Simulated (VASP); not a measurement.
CaIn2N2, 10 atoms in the cell. The cell holds a slab with vacuum, 10 atoms: a = 3.417 Å, b = 3.421 Å, c = 28.060 Å, α = 90.00°, β = 90.00°, γ = 119.96°. 

- Program: VASP 6.6.1
- Task: work function
- Functional: LDA
- Potentials or basis: VASP PAW LDA potentials, release 64 (In_d, N, Ca_sv)
- Cutoff: 520 eV
- k mesh: 7 × 7 × 1
- Occupations: fermi-dirac, width 0.05 eV
- Spin: no spin polarisation
- Dipole correction: yes
- Further INCAR settings: ALGO = Fast; EDIFF = 1e-06

Potentials or basis: VASP PAW LDA potentials, release 64 (In_d, N, Ca_sv).

Run with:

```console
$ cat potpaw_LDA.64/In_d/POTCAR potpaw_LDA.64/N/POTCAR potpaw_LDA.64/Ca_sv/POTCAR > POTCAR
$ mpirun -np 1 vasp_std > vasp.out
```

Hardware: 1 thread of Intel(R) Xeon(R) 6975P-C (Granite Rapids), on a shared host.

Task: Estimate the wall time of this run.

Result: Run time: 13 min on 1 thread of Intel(R) Xeon(R) 6975P-C (Granite Rapids), on a shared host, peak memory 0.45 GiB. Counts: scf iterations 36, k points 16.
